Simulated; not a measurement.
# WCl₆: ³⁵Cl NMR of the central transition

Cell: an entry of the Crystallography Open Database (COD) whose atoms were relaxed with PBE, the cell held.

```cif
data_WCl6
_symmetry_space_group_name_H-M 'R-3:H'
_symmetry_Int_Tables_number 148
_cell_length_a 6.0880
_cell_length_b 6.0880
_cell_length_c 16.6800
_cell_angle_alpha 90.000
_cell_angle_beta 90.000
_cell_angle_gamma 120.000
loop_
_atom_site_label
_atom_site_type_symbol
_atom_site_symmetry_multiplicity
_atom_site_Wyckoff_symbol
_atom_site_fract_x
_atom_site_fract_y
_atom_site_fract_z
W W 3 a 0.0000 0.0000 0.0000
Cl Cl 18 f 0.6429 0.9737 0.5871
```

One atom of each set is listed; the run and its k-mesh use a cell of 7 atoms with edges of 6.58, 6.58, 6.58 Å.

The numbers come from a DFT calculation (PBE, plane waves and PAW, scalar-relativistic, 420 eV cutoff, Γ-centred 6×6×6 k-points, Fermi–Dirac smearing 0.02 eV).

³⁵Cl has I = 3/2 and Q = -81.12 mb (Pyykkö 2018); at 9.4 T its Larmor frequency is ν₀ = 39.3 MHz. Only the quadrupole interaction is simulated: positions count from each site's isotropic chemical shift, and shift anisotropy, dipolar and J coupling are left out.

(1) Give C_Q, η, the quadrupolar product P_Q = |C_Q|(1 + η²/3)^½, the second-order isotropic shift and the breadth of the pattern (static powder) for each Cl site.

Results:

(1) 

```tsv
site	first shell	C_Q (MHz)	η	P_Q (MHz)	δ_QIS (ppm)	breadth (kHz)
Cl	1 W at 2.30 Å	-19.1	0.05	19.1	-5946	1271
```

δ_QIS = −(ν_Q²/30ν₀²)[I(I+1) − 3/4](1 + η²/3) × 10⁶ ppm with ν_Q = 3|C_Q|/[2I(2I−1)]; it falls as 1/B₀² in ppm, and the breadth as 1/B₀ in kHz.

At Cl V_zz points along its bond to W (within 1°).

With ν_Q/ν₀ up to 0.24, terms beyond second order are no longer negligible.

Without spin–orbit coupling the gradients at and beside W can be off by some per cent, at some sites by more.

The relaxation (6 steps) took 54 s of wall time (54 s of CPU time) and 0.56 GiB at its peak, on 1 thread of Arm Neoverse V2 (aarch64; 8 cores open to the job, memory cap 3.0 GiB, no GPU), a shared host with a load of 0.6 a core.
